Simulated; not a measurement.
CuI:

```
I Cu
1.0
     4.31000    0.00000    0.00000
    -2.15500    3.73257    0.00000
     0.00000    0.00000    7.09000
I Cu
2 2
Cartesian
  2.1550 1.2442 6.2747
  0.0000 2.4884 2.7296
  2.1550 1.2442 3.5450
  0.0000 2.4884 0.0000
```

Measurements of this composition are mostly on another form, of space group No. 216.

Base run:

- Program: an electronic-structure code
- Functional: r2SCAN
- Potentials or basis: all-electron LAPW, scalar-relativistic
- Cutoff: 263 eV (chosen from the basis error)
- Basis error allowed: 0.002 eV/atom
- k mesh: 7 × 7 × 4
- Occupations: fermi-dirac, width 0.05 eV
- Spin: no spin polarisation

Its results: band gap on the k mesh 1.59 eV, direct; pressure -1.6 GPa; largest force 0.141 eV/Å.

Question: The run is repeated on the same cell with these changes: functional from r2SCAN to PBEsol. What comes out?

Answer: Band gap on the k mesh 0.99 eV, direct; pressure -3.2 GPa; largest force 0.126 eV/Å.

r2SCAN gives the wider gap, since meta-GGAs in the generalised Kohn-Sham scheme recover part of the derivative discontinuity.

Caveats: spin-orbit coupling is left out, which moves the levels of the heavy elements.

Wall time of the runs with 4 atoms in the input: PBEsol band structure, 55 s; r2SCAN band structure, 57 s. They ran on 2 threads of Arm Neoverse V1. The times give a sense of scale, and aren't a controlled comparison. The hosts were shared, so the times are rough. The program was a development build.
